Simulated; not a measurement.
Crystal: LaSb.

```
CELL_PARAMETERS angstrom
0.00000 3.24500 3.24500
3.24500 0.00000 3.24500
3.24500 3.24500 0.00000
ATOMIC_POSITIONS crystal
La 0.00000 0.00000 0.00000
Sb 0.50000 0.50000 0.50000
```

Program: an electronic-structure code. Alike in all runs: task band structure; potentials or basis built-in PAW; no spin polarisation; cell as given; k mesh 4 × 4 × 4; smearing fermi-dirac 0.05 eV.

Problem. Order these runs on this cell by their pressure, lowest first.
A. level HSEsol; cutoff (eV) 420; mesh quality coarse
B. level HF; cutoff (eV) 420; mesh quality not flagged
C. level r2SCAN50; cutoff (eV) 500; mesh quality not flagged

Solution. A (-0.4 GPa), C (2.0 GPa), B (9.7 GPa).

Caveats: some runs use coarse meshes; the magnetic or orbital state may not be the lowest; the PAW data sets come from PBE, with cores solved anew for the run's functional, which leaves a small shift of forces and pressure; the thresholds are loose for stress.

Cost: 3 timed runs behind this (inputs of 2 atoms) needed 2.6 to 4 min of wall time each, on 2 threads of AMD EPYC 7R43 (Zen 3) or Intel Xeon Platinum 8259CL (Skylake/Cascade Lake). The hosts were shared with other jobs. The program was a development build.
